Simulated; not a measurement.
## ZnCdS2 under changes of volume

One of the cells (22.357 Å³/atom); the others are scaled copies at fixed shape and fractional positions:

```
CELL_PARAMETERS angstrom
3.95435 0.00000 0.00000
0.00000 3.95435 0.00000
0.00000 0.00000 5.71912
ATOMIC_POSITIONS crystal
Cd 0.50000 0.50000 0.00000
Zn 0.00000 0.00000 0.50000
S 0.00000 0.50000 0.72358
S 0.50000 0.00000 0.27642
```

The cell comes from a database or a generator and needn't be the stable form of this composition.

| Property | Result |
| --- | --- |
| Program | unnamed code |
| Functional | PBE |
| Potentials or basis | built-in PAW |
| Cutoff | 420 eV (not typed: the program's choice for these potentials) |
| k mesh | 7 × 7 × 5 |
| Occupations | fermi-dirac, width 0.05 eV |
| Spin | no spin polarisation |

```csv
volume (Å³/atom),energy over the lowest point (meV/atom),pressure (GPa),gap on the mesh (eV),largest force (eV/Å)
21.016,35.40,6.4,1.62,0.029
21.463,19.94,4.7,1.55,0.043
21.910,9.20,3.1,1.49,0.055
22.357,?,?,?,?
22.804,0.00,0.3,1.37,0.076
23.252,0.72,-0.8,1.31,0.085
23.699,4.50,-1.9,1.26,0.093
```

Question: What does the run at 22.357 Å³/atom give?

Answer: Energy over the lowest point 2.70 meV/atom; pressure 1.6 GPa; gap on the mesh 1.43 eV; largest force 0.066 eV/Å.

Worked out: A Birch-Murnaghan fit of order 3 (a polynomial in V^(-2/3)) to the other rows has its minimum at 22.93 Å³/atom with B0 = V·E''(V) = 61 GPa and B' = 4.5 at fixed shape and positions, which overstates the stiffness. It gives 2.70 meV/atom at 22.357 Å³/atom, against the run's 2.70, and -dE/dV = 1.6 GPa, against 1.6. A straight line through the other rows of the gap, of slope -3 eV per unit of ln V (its deformation potential), gives 1.43 eV, against the run's 1.43.

Energies are extrapolated to zero smearing.

Caveats: odd divisions of the mesh miss points on the zone boundary, where band edges often lie, so the gap on the mesh can be too wide.

Spin-orbit coupling on Cd is left out.

Time and hardware: 7 timed runs behind this (PBE single point; inputs of 4 atoms) took 3.8 to 5.9 s of wall time each (median 4.9 s), on 2 threads of Intel Xeon at 2.7 GHz. Launch command: `dft run input.yaml --threads 2 --pin off --max-ram 5120MiB --backend cpu --events-out ev --progress --plain --runs-dir out`. The hosts were shared with other jobs. The program was a development build.
